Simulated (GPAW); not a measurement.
## SiC (Moissanite 3C): band structure with BP86

**The experiment to reproduce.**

From “Insight into the structural, elastic and electronic properties of a new orthorhombic 6O-SiC polytype”, 2020, pmc:7200658, for a bulk crystal of SiC: band gap 2.4 eV (indirect).

SiC (Moissanite 3C):

```xyz
2
Lattice="0.0000 2.1790 2.1790 2.1790 0.0000 2.1790 2.1790 2.1790 0.0000" Properties=species:S:1:pos:R:3 pbc="T T T"
Si    0.0000    0.0000    0.0000
C     1.0895    1.0895    1.0895
```

```json
{"Program": "GPAW 26.7.0", "Task": "band structure", "Functional": "BP86", "Potentials or basis": "PAW data sets generated in the run's folder for this functional", "Cutoff": "800 eV", "Basis": "pw", "k mesh": "10 × 10 × 10", "Occupations": "fermi-dirac, width 0.05 eV", "Spin": "no spin polarisation", "Maxiter": "150", "Band path": "GXWKGLUWLK,UX", "Band points": "80"}
```

```
Pressure                : 5.6 GPa
Band gap on the k mesh  : 1.44 eV, indirect (least direct gap 4.62 eV)
Band gap along the path : 1.44 eV, indirect (least direct gap 4.62 eV)
```

Levels at the corners of the path, in eV from the valence-band top:
```csv
point,band 1,band 2,band 3,band 4,band 5,band 6,band 7,band 8
Γ,-15.39,0.00,0.00,0.00,6.30,7.32,7.32,7.32
X,-10.39,-7.79,-3.18,-3.18,1.44,4.36,14.05,14.05
W,-10.17,-7.02,-4.96,-4.65,5.27,9.47,9.48,9.82
K,-10.40,-7.26,-5.51,-2.59,3.18,7.80,11.88,12.48
Γ,-15.39,0.00,0.00,0.00,6.30,7.32,7.32,7.32
L,-11.84,-8.51,-1.05,-1.05,5.45,7.26,7.26,10.18
U,-10.40,-7.26,-5.51,-2.59,3.18,7.80,11.88,12.48
W,-10.17,-7.02,-4.96,-4.65,5.27,9.47,9.48,9.82
L,-11.84,-8.51,-1.05,-1.05,5.45,7.26,7.26,10.18
K,-10.40,-7.26,-5.51,-2.59,3.18,7.80,11.88,12.48
U,-10.40,-7.26,-5.51,-2.59,3.18,7.80,11.88,12.48
X,-10.39,-7.79,-3.18,-3.18,1.44,4.36,14.05,14.05
```

It took 23 s on 1 thread of Arm Neoverse V2, on a shared host, peak memory 0.21 GiB.

A measured gap of SiC is 2.4 eV (indirect; quoted in “Insight into the structural, elastic and electronic properties of a new orthorhombic 6O-SiC polytype”, 2020, pmc:7200658); the calculated 1.44 eV misses it by -0.96 eV. The value is that of BP86, without temperature or zero-point motion.
